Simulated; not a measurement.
# GdZn: the cost of one run

Program: an electronic-structure code. Level of theory: DFT PBE, scalar-relativistic, plane waves, PAW. These are calculated values, not measurements.

## (1) Starting point

It takes space group Pm-3m (No. 221, cubic). The conventional cell has a = 3.607 Å, b = 3.607 Å, c = 3.607 Å, α = 90.00°, β = 90.00°, γ = 90.00°. Gd (site symmetry m-3m) has 8 Zn at 3.12 Å as nearest neighbours. Around Zn (site symmetry m-3m) lie 8 Gd at 3.12 Å.

Coordinates:

```
Gd Zn
1.0
     3.60705    0.00000    0.00000
     0.00000    3.60705    0.00000
     0.00000    0.00000    3.60705
Gd Zn
1 1
Cartesian
  0.0000 0.0000 0.0000
  1.8035 1.8035 1.8035
```

This cell comes from an earlier session at PBE: 23.465 Å³/atom at 0.00 GPa, on a 12×12×12 mesh.

Volume factors to run: 0.980, 1.020, 0.960, 1.040.

## (2) Scaling the volume by 0.980

File input.yaml:

```yaml
crystal:
  lattice:
    - [3.5828456591, 0.0, 0.0]
    - [0.0, 3.5828456591, 0.0]
    - [0.0, 0.0, 3.5828456591]
  atoms:
    - { symbol: Gd, position: [0.0, 0.0, 0.0], spin: 7.84 }
    - { symbol: Zn, position: [0.5, 0.5, 0.5] }
basis:
  ecutwfc: 420
  ecutrho_ratio: 4
kpoints:
  mp_grid: { grid: [12, 12, 12] }
hamiltonian:
  xc: pbe
scf:
  occupations: { method: gaussian, width: 0.05 }
output:
  forces: true
  stress: true
  eigenvalues: true
  populations: true
magnetization:
  spin_polarized: true
```

Command:

```sh
dft run input.yaml --threads 1 --pin off --max-ram 2560MiB --backend cpu --events-out ev --progress --plain --runs-dir out
```

What time and memory should one allow on 1 thread of Intel Xeon at 2.50GHz (Skylake/Cascade Lake), shared host?

About 22 s, with a peak of 0.49 GiB.
